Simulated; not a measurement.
# Zone-centre phonons of AlGaN2 at 8 GPa: input and output

These are results of DFT PBE, scalar-relativistic, plane waves, PAW, not measurements.

Launched with:
```bash
dft run input.yaml --threads 1 --pin off --max-ram 3072MiB --backend cpu --events-out ev --progress --plain --runs-dir out
```

Input (bare energies are in eV):
```yaml
crystal:
  lattice:
    - [3.1308458945, 0.0, 0.0]
    - [-1.5654229472, 2.71139208, 0.0]
    - [0.0, 0.0, 5.0720726385]
  atoms:
    - { symbol: Al, position: [0.0, 0.0, 0.9995576898] }
    - { symbol: Ga, position: [0.6666666667, 0.3333333333, 0.4970923326] }
    - { symbol: "N", position: [0.6666666667, 0.3333333333, 0.1115662184] }
    - { symbol: "N", position: [0.0, 0.0, 0.6281837691] }
basis:
  ecutwfc: 420
kpoints:
  mp_grid: { grid: [12, 12, 6] }
hamiltonian:
  xc: pbe
scf:
  occupations: { method: fixed }
output:
  eigenvalues: true
phonons:
  method: dfpt
  dielectric: true
  rigid_motions: translations
  eigenvectors: true
```

The end of the output:
```
--- Phonons (Γ-DFPT): 8 representative perturbations + reference, on 242 of 864 k-points (Σ response iterations 24) ---
  k mesh reduced under 2 symmetry operations, with k and −k counted as one. Each operation leaves every solved perturbation unchanged. A smaller set is not considered because the run solves the response ...
  ASR residual: 2.166e-3 → 0.000e0 eV/Å²; symmetrization residual: 2.327e-4 eV/Å²
  ASR residual per site (eV/Å²): 2.17e-3 4.43e-5 1.04e-4 7.85e-4
  Γ frequencies (cm⁻¹): 0.00 0.00 0.00 180.05 180.05 423.90 579.86 579.86 606.00 656.34 656.34 719.56
  ε∞ (high-frequency dielectric tensor):
        5.000263    -0.000000     0.000000
       -0.000000     5.000263     0.000000
        0.000000     0.000000     5.171490
  ε⁰ (static dielectric tensor: ions relaxed, cell fixed):
        8.836719    -0.000000     0.000000
       -0.000000     8.836719     0.000000
        0.000000     0.000000     9.935277
  ε⁰ − ε∞ (ionic part):
        3.836456    -0.000000    -0.000000
       -0.000000     3.836456     0.000000
       -0.000000     0.000000     4.763787
  softest optical mode at Γ: 180.05 cm⁻¹; the repairs (sum rule, projections) moved no ω² at Γ by more than (8.72 cm⁻¹)²
  Born effective charges Z* (e; rows j = field, columns β = displacement):
    site 0:
         2.50902   -0.00000    0.00000
        -0.00000    2.50902    0.00000
         0.00000    0.00000    2.83168
    site 1:
         2.61847   -0.00000    0.00000
        -0.00000    2.61847    0.00000
         0.00000    0.00000    2.58447
    site 2:
        -2.47330    0.00000   -0.00000
         0.00000   -2.47330    0.00000
        -0.00000   -0.00000   -2.72191
    site 3:
        -2.65419    0.00000   -0.00000
         0.00000   -2.65419   -0.00000
        -0.00000   -0.00000   -2.69424
  Z* charge neutrality: 1.455e-3 e pre-enforcement
  solved inside a basis spanned on kpoints, on 12×12×6 k-points, its susceptibility summed on 16×16×10: ε∞ is read to err by 1.5e-2, Z* by 1.5e-2 e (field_mesh: kpoints solves on kpoints); Z* is corrected for ...
  optical modes at Γ without the LO–TO term, one row a degenerate level:
      ω (cm⁻¹) modes IR ((D/Å)²/amu)
        180.05      2             0.0355
        423.90      1             2.4506
        579.86      2            27.1325
        606.00      1            29.1707
        656.34      2            31.4929
        719.56      1             1.6043
  optical modes at Γ + LO–TO along q̂ = [1.0000, 0.0000, 0.0000]:
      ω (cm⁻¹) modes IR ((D/Å)²/amu)
        180.05      1             0.0177
        180.32      1             0.0053
        423.90      1             2.4506
        579.86      1            13.5662
        606.00      1            29.1707
        610.49      1             0.6853
        656.34      1            15.7464
        719.56      1             1.6043
        827.52      1            28.6398
  optical modes at Γ + LO–TO along q̂ = [0.0000, 1.0000, 0.0000]:
      ω (cm⁻¹) modes IR ((D/Å)²/amu)
        180.05      1             0.0177
        180.32      1             0.0053
        423.90      1             2.4506
        579.86      1            13.5662
        606.00      1            29.1707
        610.49      1             0.6853
        656.34      1            15.7464
        719.56      1             1.6043
        827.52      1            28.6398
  optical modes at Γ + LO–TO along q̂ = [0.0000, 0.0000, 1.0000]:
      ω (cm⁻¹) modes IR ((D/Å)²/amu)
        180.05      2             0.0355
        434.37      1             0.3486
        579.86      2            27.1325
        656.34      2            31.4929
        709.93      1             1.0858
        830.83      1            31.7911
```

Time: 5.9 min on 1 thread of Intel(R) Xeon(R) Platinum 8259CL CPU @ 2.50GHz (Skylake/Cascade Lake) (shared host), peak memory 1.5 GiB.

Other phases may be more stable at this pressure.